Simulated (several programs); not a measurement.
ZrO2 (P2_1/c) from semi-empirical methods to plane-wave DFT

A 12-atom cell of ZrO2 started from a crystallographic database, relaxed with r2SCAN in the unnamed code, was computed with several methods. The symmetry is P2_1/c (No. 14, monoclinic); conventional cell a = 5.154 Å, b = 5.226 Å, c = 5.331 Å, β = 99.4°, 11.80 Å³ an atom. Zr has 7 O at 2.05–2.27 Å; O has 4 Zr at 2.15–2.27 Å; O has 3 Zr at 2.05–2.16 Å. No spin polarisation and no zero-point or thermal motion.

```xyz
12
Lattice="5.1536 0.0000 -0.0108 0.0000 5.2262 0.0000 -0.8597 0.0000 5.2608" Properties=species:S:1:pos:R:3 pbc="T T T"
Zr    1.2429    0.2201    1.1005
Zr    3.4809    2.8332    1.5191
Zr    3.0511    5.0060    4.1495
Zr    0.8130    2.3930    3.7308
O     1.9064    3.9577    2.5091
O     2.8174    1.3447    0.1104
O     2.3876    1.2684    2.7408
O     1.4766    3.8815    5.1395
O     0.0594    1.7408    1.8114
O     4.6644    4.3539    0.8082
O     4.2346    3.4853    3.4386
O    -0.3704    0.8722    4.4417
```

Gaps and times are for a single point on this cell; volume and bulk modulus come from each method's own relaxation or energy curve at fixed shape, which is too stiff where a cell has free coordinates or axes. Times are rough, from shared hosts (Arm Neoverse N1; Intel Xeon Platinum 8259CL CPU @ 2.50GHz; NVIDIA H100 80GB HBM3), and each method has its own mesh and cell size. A double dagger marks a value from a curve with shape and coordinates held. A star marks a curve whose lowest point is an end point. PM6 (MOPAC), PM7 (MOPAC), GFN1-xTB (tblite) treat a cluster of cells at its zone centre, which samples few k points: where these miss a band edge, the gap comes out too large for that reason alone. Gaps from k meshes are read at a limited set of points (mesh, symmetry points, PBE's band edges), so each method's own least gap may be somewhat smaller. xTB and the PM methods were fitted mostly to molecules, and can miss a solid's gap by electronvolts. Minimal bases can be far off for gaps. Times of the plane-wave ladder aren't listed, since it ran on unlike processors and cards. d marks a direct gap, i an indirect one (no mark: not told apart), a dash a value that wasn't computed or didn't pass its checks.

| method | kind | gap (eV) | own volume (Å³/atom) | bulk modulus (GPa) | atoms computed | processor time |
| --- | --- | --- | --- | --- | --- | --- |
| PBEsol | semilocal | – | 11.63 | – | 12 | – |
| light PBE (260 eV and a coarse mesh) | light plane-wave | 3.67 i | – | – | 12 | 6.8 s |
| GFN1-xTB (tblite) | tight binding | 1.86 | 12.88*‡ | 87*‡ | cluster | – |
| PBE+SOC | semilocal | 3.66 i | – | – | 12 | – |
| PM7 (MOPAC) | semi-empirical | 10.23 | 12.12‡ | 256‡ | cluster | – |
| LDA | semilocal | 3.55 i | 11.35 | – | 12 | – |
| PM6 (MOPAC) | semi-empirical | 5.17 | – | – | cluster | – |
| PBE/SZV (CP2K) | small basis | 2.90 i | 12.14‡ | 233‡ | 12 | – |
| PBE | semilocal | 3.66 i | 12.02 | 222‡ | 12 | – |
| r2SCAN | semilocal | 4.15 i | 11.80 | 241‡ | 12 | – |
| PBE/DZVP (CP2K) | small basis | 3.58 i | 11.98‡ | 225‡ | 12 | – |
| HSE06 | hybrid | 5.21 i | – | – | 12 | – |
| DDH-PBE0 | hybrid | 5.41 i | – | – | 12 | – |
| PBE0 | hybrid | 5.97 i | – | – | 12 | – |
| r2SCANh | hybrid | 5.01 i | – | – | 12 | – |

Against HSE06 (5.21 eV) and with closed or daggered gaps left aside, the nearest gap at the points sampled is that of PM6 (MOPAC) (-0.04 eV) and the farthest that of PM7 (MOPAC) (+5.02 eV). HSE06 is only a yardstick of convenience: for gaps this wide it usually falls short of measured ones, so a larger value can be the better one.

Volumes against r2SCAN's: PBEsol -1.5 %, LDA -3.9 %, PBE +1.8 %.

Runs without a result: GFN2-xTB (tblite) (single point), GLLB-SC (GPAW) (single point, out of time).

Only the rows marked +SOC include spin-orbit coupling.
